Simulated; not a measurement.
# WS2: relaxation of cell and atoms with RPBE+D4

Aim: the relaxation of cell and atoms of WS2 with RPBE+D4.

Program: an electronic-structure code. These are calculated values, not measurements. Logs are shortened: lines on timing, memory, paths and dates and some standing lists are left out, and cuts for length are marked.

### 1 Starting point

The cell holds a slab with vacuum, 9 atoms: a = 3.183 Å, b = 3.183 Å, c = 28.532 Å, α = 90.00°, β = 90.00°, γ = 120.00°.

### 2 Relaxation of cell and atoms, RPBE+D4

input.yaml

```yaml
crystal:
  lattice:
    - [3.1829541699, 0.0, 0.0]
    - [-1.591477085, 2.7565191702, 0.0]
    - [0.0, 0.0, 28.53221786]
  atoms:
    - { symbol: W, position: [0.6666666667, 0.3333333333, 0.43436168] }
    - { symbol: W, position: [0.6666666667, 0.3333333333, 0.88553378] }
    - { symbol: W, position: [0.0, 0.0, 0.65928643] }
    - { symbol: S, position: [0.6666666667, 0.3333333333, 0.60462521] }
    - { symbol: S, position: [0.0, 0.0, 0.37971025] }
    - { symbol: S, position: [0.0, 0.0, 0.83084828] }
    - { symbol: S, position: [0.6666666667, 0.3333333333, 0.71395221] }
    - { symbol: S, position: [0.0, 0.0, 0.48903042] }
    - { symbol: S, position: [0.0, 0.0, 0.94018573] }
hamiltonian:
  xc: rpbe
  pseudopotentials: { kind: paw }
  dispersion: d4
kpoints:
  mp_grid: { grid: [10, 10, 1] }
scf:
  occupations: { method: fermi_dirac, width: 0.05 }
output:
  forces: true
  stress: true
  eigenvalues: true
relax:
  f_tol: 0.01
  max_steps: 40
  cell: { stress_tol: 0.05 }
```

Potentials or basis: built-in PAW.

The run is started by

```console
dft run input.yaml --threads 4 --pin off --max-ram 11264MiB --backend cpu --events-out ev --progress --plain --runs-dir out
```

Standard output:

```text
Warning: RAYON_NUM_THREADS=4 ignored (pool sized by the plan → 4); use --threads N
Engine: dft, aarch64-unknown-linux-gnu
Pseudopotentials: kind: paw
Pseudopotential: W, paw, valence charge 14, recommended cutoff 420 eV (normal), W.paw
Pseudopotential: S, paw, valence charge 6, recommended cutoff 420 eV (normal), S.paw
Functional definition: RPBE
  parameter kappa = 0.804
  parameter beta = 0.06672455060314922
  exchange = rpbe_x(kappa = kappa, mu = beta*pi^2/3)
  correlation = pbe_c(beta = beta)
Crystal: 9 atoms, lattice volume = 250.338 Å³
Basis set: ecut = 420 eV, 4931 PW (Γ), exchange–correlation on 48×48×384 points (8 copies of the dense FFT grid, shifted against one another)
Bands: 48, of which v1, the nominal top of the filled ones, is band 39 counted from 1 (38 counted from 0)
Symmetry: 6 space group operations
Space group: P3m1 (ITA 156), of the structure as read, at distance tolerance 6.3e-5 Å
k-points: 14 of 100 (time reversal used)
Non-local potential: W, projectors of the file, l = 0: 3, l = 1: 2, l = 2: 2, l = 3: 1
Non-local potential: S, projectors of the file, l = 0: 2, l = 1: 2, l = 2: 2
PAW form: soft (Blöchl's): semilocal exchange-correlation on the pseudo side does not see the compensation charge
PAW frozen core: W, regenerated for the run's functional, and the local potential with it (the file was generated under x = pbe(κ = 0.804, μ = 0.2195149727645171), c = pbe(β = 0.06672455060314922))
PAW frozen core: S, regenerated for the run's functional, and the local potential with it (the file was generated under x = pbe(κ = 0.804, μ = 0.2195149727645171), c = pbe(β = 0.06672455060314922))
PAW one-centre angular grid: W, 590 points (default); XC on 64 Gauss nodes
PAW one-centre angular grid: S, 110 points (default); XC on 64 Gauss nodes
Initial density: superposition of atomic densities (neutral atoms: chi_scale 0, normalization atom), corrected by the library's trained network
Initial wavefunctions: pseudopotential atomic-orbital guess
Functional: x = rpbe, c = pbe(β = 0.06672455060314922)
SCF iter   1: F=—  HF=-36640.106648 eV  |F-HF|=—  |Δ(HF+E_count)|=         —  Δρ=4.64e-3  dr2=8.15e-2  ethr=1.77e-3  ⟨swp⟩=8.0  Hψ=3218  notcnv=0
preconditioner: auto → Resta (q_TF=auto, 2.246 Å⁻¹)  ε∞=5.2  [insulator: Δε(μ)=1.450 eV  Ē_g=8.372 eV  σ=0.050 eV  W_gap=1.00  n_scr=20 (ndim 8)  ℏωp=17.2 eV  f_vac=0.334  D(μ)=0.00/eV (n_scr^D=0)  ε∞_Penn≈5.2  vacuum switching on, ρ_ref=5.1e-3 e/Å³]
SCF iter   2: F=—  HF=-36640.113604 eV  |F-HF|=—  |Δ(HF+E_count)|=   6.96e-3  Δρ=2.50e-3  dr2=9.33e-3  ethr=1.04e-4  ⟨swp⟩=2.4  Hψ=1202  notcnv=0  defer=26
SCF iter   3: F=—  HF=-36640.120429 eV  |F-HF|=—  |Δ(HF+E_count)|=   6.83e-3  Δρ=1.40e-3  dr2=2.70e-3  ethr=1.20e-5  ⟨swp⟩=2.2  Hψ=1002  notcnv=0  defer=26
SCF iter   4: F=—  HF=-36640.123691 eV  |F-HF|=—  |Δ(HF+E_count)|=   3.26e-3  Δρ=6.42e-4  dr2=8.07e-4  ethr=3.46e-6  ⟨swp⟩=2.0  Hψ=986  notcnv=0  defer=26
SCF iter   5: F=—  HF=-36640.124475 eV  |F-HF|=—  |Δ(HF+E_count)|=   7.84e-4  Δρ=1.52e-4  dr2=1.07e-4  ethr=1.03e-6  ⟨swp⟩=2.0  Hψ=982  notcnv=0  defer=26
SCF iter   6: F=—  HF=-36640.124521 eV  |F-HF|=—  |Δ(HF+E_count)|=   4.56e-5  Δρ=2.91e-5  dr2=5.79e-6  ethr=1.37e-7  ⟨swp⟩=2.1  Hψ=1041  notcnv=0  defer=26
SCF iter   7: F=—  HF=-36640.124558 eV  |F-HF|=—  |Δ(HF+E_count)|=   3.74e-5  Δρ=9.19e-6  dr2=3.49e-7  ethr=7.42e-9  ⟨swp⟩=2.7  Hψ=1265  notcnv=0  defer=26
SCF iter   8: F=-36640.124559 eV  HF=-36640.124559 eV  |F-HF|=4.68e-9  |Δ(HF+E_count)|=   6.71e-7  Δρ=3.35e-6  dr2=6.31e-8  ethr=1.28e-10  ⟨swp⟩=12.6  Hψ=3653  notcnv=0
SCF 1 converged in 8 iterations: F = -36640.124559 eV  dr2 = 6.31e-8
relax step   1: F+E_penalty+E_count = -36640.12455903 eV  Δ(F+E_penalty+E_count) = +0.000e0 eV  max|allowed force component| = 2.546e-1 eV/Å  Δτ_max = 0.0000 Å  P = -1.673 GPa  Ω = 250.338 Å³  (8 SCF iters, dr2 threshold 1.00e-7 eV, accepted)
Crystal: 9 atoms, lattice volume = 227.547 Å³
Basis set: ecut = 420 eV, 4449 PW (Γ), exchange–correlation on 48×48×384 points (8 copies of the dense FFT grid, shifted against one another)
Initial density: handed on by an earlier stage of this run
[... 59 lines left out ...]
SCF iter   4: F=—  HF=-36640.334652 eV  |F-HF|=—  |Δ(HF+E_count)|=  5.24e-10  Δρ=1.78e-6  dr2=1.29e-8  ethr=4.42e-11  ⟨swp⟩=3.6  Hψ=1312  notcnv=0
SCF iter   5: F=—  HF=-36640.334652 eV  |F-HF|=—  |Δ(HF+E_count)|=  7.79e-10  Δρ=5.92e-7  dr2=1.09e-9  ethr=1.65e-11  ⟨swp⟩=2.1  Hψ=875  notcnv=0
SCF iter   6: F=—  HF=-36640.334652 eV  |F-HF|=—  |Δ(HF+E_count)|=  1.02e-10  Δρ=1.82e-7  dr2=2.37e-10  ethr=1.40e-12  ⟨swp⟩=2.1  Hψ=1004  notcnv=0
SCF iter   7: F=-36640.334652 eV  HF=-36640.334652 eV  |F-HF|=2.18e-11  |Δ(HF+E_count)|=  4.37e-11  Δρ=5.31e-8  dr2=4.10e-12  ethr=1.00e-12  ⟨swp⟩=7.3  Hψ=2850  notcnv=0
SCF 6 converged in 7 iterations: F = -36640.334652 eV  dr2 = 4.10e-12
relax step   6: F+E_penalty+E_count = -36640.33465217 eV  Δ(F+E_penalty+E_count) = +2.777e-3 eV  max|allowed force component| = 8.991e-4 eV/Å  Δτ_max = 0.0000 Å  P = -0.005 GPa  Ω = 227.131 Å³  stress off target by 8.05e-3 GPa  SCF on the basis re-selected at this cell (its energy is not comparable with the rows above)  (7 SCF iters)
basis re-selected at this cell: Δ(F+E_penalty+E_count) = +2.777e-3 eV, ΔP = -0.003 GPa vs the last step (what re-selecting the basis moved, of the pressure what is left beyond the Pulay correction that the steps carried, after the strain that the cell walked since its last selection, with what the two solves' SCF thresholds leave and, on support functions, any second-order correction that the steps lacked; it is no measure of the basis error at this ecutwfc). The dense FFT grid was sized anew with the basis: this SCF ran on 24×24×180 points, the steps before it on 24×24×192, so part of this shift can come from that change (see relax.cell in the input reference). This SCF's stress stands 8.05e-3 GPa from its target on what of the cell is left free (relax.cell.stress_tol is 5.00e-2 GPa) and its largest allowed force component is 8.99e-4 eV/Å (relax.f_tol is 1.00e-2 eV/Å): within both
SCF converged after 7 iterations
Free energy (F): -36640.334652 eV
Harris-Foulkes:  -36640.334652 eV  (|F-HF|=2.18e-11)
Internal energy: -36640.334651 eV  (E = F + TS)
E sigma→0 (E₀):  -36640.334651 eV
Entropy (-TS):   -0.000001 eV (-0.000 meV/atom)
Fermi energy:    7.330727 eV
--- Per-component energies (eV) ---
  E_band       = -942.136274
  E_kinetic    = 2003.746112
  E_local      = -40806.222164  (includes V_loc(G=0)·N_el)
  E_nonlocal   = 167.200662
  E_hartree    = 19670.654371
  E_xc         = -1390.612655
  E_vxc        = -1247.172720  (∫ρ·V_xc dr)
  E_paw        = -29346.100398  (= ΣΔE_a)
  E_vpaw       = -400.996594  (= ΣTr[D̂ρ^β])
  E_aug_tail   = -0.000188  (compensation charges beyond the density's cutoff)
  E_ewald      = 13069.082298
  E_disp       = -7.810558  (pairwise vdW)
  E_core_change = -0.272132  (= ΣΔE_core)
  E_smearing   = -0.000001  (= −TS)
  E_closure    = -0.000000  (closes the sum)
  Σ components = -36640.334652   (vs F -36640.334652, Δ=0.00e0)
--- Forces (eV/Å), atoms counted from 1 ---
  atom   1  W     -0.00000000    -0.00000000    -0.00053607
  atom   2  W     -0.00000000    -0.00000000     0.00031278
  atom   3  W      0.00000000     0.00000000     0.00022388
  atom   4  S      0.00000000    -0.00000000    -0.00020802
  atom   5  S     -0.00000000     0.00000000    -0.00089909
  atom   6  S      0.00000000     0.00000000     0.00000818
  atom   7  S      0.00000000    -0.00000000     0.00066190
  atom   8  S      0.00000000     0.00000000    -0.00024353
  atom   9  S      0.00000000     0.00000000     0.00067975
  max |Σ_I F_I| component: 2.11e-7 eV/Å
--- Stress (GPa, compression-positive) ---
       -0.003108      -0.000000       0.000000
       -0.000000      -0.003108      -0.000000
        0.000000      -0.000000      -0.008052
  P = ⅓ Tr σ = -0.0048 GPa (-0.048 kbar)
--- Band table (eV; the first three rows and the last of 14) ---
  k-point 0: bands = ["-67.7154", "-67.7121", "-67.7121", "-32.0237", "-32.0196", "-32.0195", "-31.8254", "-31.8254", "-31.8199", "-31.8199", "-31.8198", "-31.8198", "-8.9173", "-8.7603", "-8.6199", "-7.3832", "-7.1012", "-6.8770", "-0.9056", "-0.3939", "0.1527", "3.0507", "3.3947", "3.3947", "3.4225", "3.4225", "3.4263", "3.4263", "3.9113", "4.6307", "4.6307", "4.6830", "4.6830", "4.7082", "4.7082", "4.9161", "5.7181", "6.4662", "6.8439", "9.1219", "9.1219", "9.1414", "9.1414", "9.1943", "9.1943", "9.2284", "9.2284", "9.3151"]
  k-point 1: bands = ["-67.7134", "-67.7101", "-67.7101", "-32.0167", "-32.0127", "-32.0126", "-31.8634", "-31.8578", "-31.8577", "-31.8342", "-31.8286", "-31.8286", "-8.7451", "-8.5887", "-8.4473", "-7.3049", "-7.0332", "-6.8204", "-0.7026", "-0.1976", "0.3536", "2.7982", "2.9497", "2.9862", "2.9961", "3.4992", "3.5577", "3.5901", "3.5985", "3.9621", "4.3604", "4.4168", "4.4452", "4.6868", "4.7857", "5.1925", "5.7125", "6.2671", "6.4893", "8.9253", "8.9629", "8.9892", "9.0416", "9.0651", "9.1265", "9.1462", "9.1635", "9.2596"]
  k-point 2: bands = ["-67.7083", "-67.7050", "-67.7050", "-31.9986", "-31.9946", "-31.9946", "-31.9616", "-31.9559", "-31.9558", "-31.8571", "-31.8515", "-31.8515", "-8.2629", "-8.1108", "-7.9690", "-7.0854", "-6.8451", "-6.6653", "-0.1841", "0.2839", "0.8265", "1.9919", "2.0441", "2.1181", "2.2637", "2.7533", "3.0003", "3.7789", "3.8362", "3.8847", "3.9958", "4.0402", "4.0542", "4.4250", "4.6298", "5.0273", "5.4981", "5.6321", "5.6375", "8.3287", "8.5726", "8.7236", "8.8737", "8.9051", "9.0116", "9.1563", "9.4234", "9.5846"]
  k-point 13: bands = ["-67.6925", "-67.6892", "-67.6892", "-32.1316", "-32.1255", "-32.1255", "-32.0500", "-32.0442", "-32.0442", "-31.9431", "-31.9392", "-31.9392", "-6.2565", "-6.2254", "-6.1682", "-6.1398", "-6.1054", "-6.1019", "0.2504", "0.3420", "0.4469", "0.4553", "0.5247", "0.5370", "1.7582", "1.7810", "1.7868", "2.0310", "2.0481", "2.4086", "2.5552", "2.9183", "2.9824", "3.7474", "3.7733", "4.0511", "5.9352", "6.0502", "6.1518", "8.3879", "8.4194", "8.4368", "8.9361", "9.4546", "9.9950", "10.0030", "10.2287", "10.2537"]
--- Relaxed structure (5 steps of the walk, 5 accepted, 1 SCFs on fresh bases) ---
  F+E_penalty+E_count = -36640.33465217 eV   max|allowed force component| = 8.991e-4 eV/Å   (the final SCF, on the basis selected at the relaxed cell)
  cell:  # Å, volume = 227.1307 Å³
    - [3.136114349647446, 2.8442802526188086e-11, -3.1481899995103176e-17]
    - [-1.5680571748483552, 2.7159546959533802, 2.259429907598452e-17]
    - [-2.822058947018175e-16, 7.09377431809058e-17, 26.666212763966442]
  atoms:
    - { symbol: W, position: [0.6666666666666665, 0.33333333333333337, 0.4381958735585967] }
    - { symbol: W, position: [0.6666666666666666, 0.33333333333333337, 0.8812658145769781] }
    - { symbol: W, position: [-2.333003833592709e-17, -1.4260687516086275e-19, 0.6597163091114064] }
    - { symbol: S, position: [0.6666666666666665, 0.33333333333333337, 0.6004431227379496] }
    - { symbol: S, position: [-2.4641949712130868e-17, 2.9469691692690425e-19, 0.37882190539080907] }
    - { symbol: S, position: [-3.2570465566403974e-17, 2.937535535137879e-18, 0.8219932709820599] }
    - { symbol: S, position: [0.6666666666666665, 0.33333333333333337, 0.7189897669034296] }
    - { symbol: S, position: [-1.5360925448243097e-17, -2.7989778378427463e-18, 0.49746775588875536] }
    - { symbol: S, position: [-2.3305594211763264e-17, -1.5075491654918397e-19, 0.9406401708500166] }
```

Wall time 32 s (4 threads of Arm Neoverse V1, shared host); peak memory 0.66 GiB.

What came out:

| Item | Value |
| --- | --- |
| Free energy | -36640.3347 eV |
| Relaxed volume | 25.24 Å³/atom |
| Relaxed cell | a = 3.136 Å, b = 3.136 Å, c = 26.666 Å, α = 90.00°, β = 90.00°, γ = 120.00° |
| Space group after relaxing (to 0.05 Å) | P-6m2 (No. 187) |
| Energy gained by relaxing | 23.3 meV/atom |
| Ionic steps | 6 |
| Band gap on the k mesh | 1.09 eV, indirect (least direct gap 2.24 eV) |

The path:
| step | energy change (eV) | largest force (eV/Å) | volume (Å³) |
| --- | --- | --- | --- |
| 1 | 0.0000 | 0.2546 | 250.34 |
| 2 | -0.0284 | 0.3895 | 227.55 |
| 3 | -0.2064 | 0.2676 | 226.94 |
| 4 | -0.2128 | 0.0164 | 227.30 |
| 5 | -0.2129 | 0.0007 | 227.13 |
| 6 | -0.2101 | 0.0009 | 227.13 |

Final structure:
```xyz
9
Lattice="3.1361 0.0000 0.0000 -1.5681 2.7160 0.0000 0.0000 0.0000 26.6662" Properties=species:S:1:pos:R:3 pbc="T T T"
W     1.5681    0.9053   11.6850
W     1.5681    0.9053   23.5000
W     0.0000    0.0000   17.5921
S     1.5681    0.9053   16.0115
S     0.0000    0.0000   10.1017
S     0.0000    0.0000   21.9194
S     1.5681    0.9053   19.1727
S     0.0000    0.0000   13.2656
S     0.0000    0.0000   25.0833
```

Levels at points of the mesh, in eV from the valence-band top:
```tsv
k point	band 35	band 36	band 37	band 38	band 39	band 40	band 41	band 42	band 43	band 44
(0.00, 0.00, 0.00)	-2.14	-1.93	-1.13	-0.38	0.00	2.28	2.28	2.30	2.30	2.35
(0.00, -0.50, 0.00)	-1.83	-1.75	-1.72	-1.63	-1.55	2.40	2.43	2.45	2.66	2.83
```

Caveat: the plane-wave basis is chosen anew once the cell has moved, so the energies of steps on either side of that aren't comparable; spin-orbit coupling is left out, which moves the levels of the heavy elements; the PAW data sets come from PBE, with cores solved anew for the run's functional, which leaves a small shift of forces and pressure.
